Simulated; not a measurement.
A plane-wave DFT run (scalar-relativistic PAW potentials unless the input names others): input and command.

```yaml
crystal:
  lattice:
    - [5.420763907, 0.0, 0.0]
    - [0.0, -5.420763907, 0.0]
    - [0.0, 0.0, -5.420763907]
  atoms:
    - { symbol: Ca, position: [0.0, 0.0, 0.0], spin: 2.0 }
    - { symbol: Ca, position: [0.5, 0.5, 0.0] }
    - { symbol: Ca, position: [0.5, 0.0, 0.5] }
    - { symbol: Ca, position: [0.0, 0.5, 0.5] }
    - { symbol: F, position: [0.2147800874, 0.2852199126, 0.25] }
    - { symbol: F, position: [0.75, 0.75, 0.25] }
    - { symbol: F, position: [0.75, 0.25, 0.75] }
    - { symbol: F, position: [0.25, 0.75, 0.75] }
    - { symbol: F, position: [0.75, 0.75, 0.75] }
    - { symbol: F, position: [0.25, 0.25, 0.75] }
    - { symbol: F, position: [0.25, 0.75, 0.25] }
    - { symbol: F, position: [0.75, 0.25, 0.25] }
basis:
  ecutwfc: 420
kpoints:
  mp_grid: { grid: [4, 4, 4] }
hamiltonian:
  xc: pbesol
scf:
  occupations: { method: gaussian, width: 0.05 }
  max_iter: 75
output:
  forces: true
  eigenvalues: true
  stress: true
```

```bash
dft run input.yaml --threads 1 --pin off --max-ram 2560MiB --backend cpu --events-out ev --progress --plain --runs-dir out
```

**Question.** Will this input run?

**Answer.** The program refuses it, because of a moment without spin polarisation (crystal.atoms[0].spin: not typed → 2.0). Without that key it is accepted.

Abridged log:
```
Error: inconsistent input (magnetization.spin_polarized): false but per-atom `spin:`, `per_species`, `initial_magnetization`, `magnetic_field`, or `spin_locking` is set
```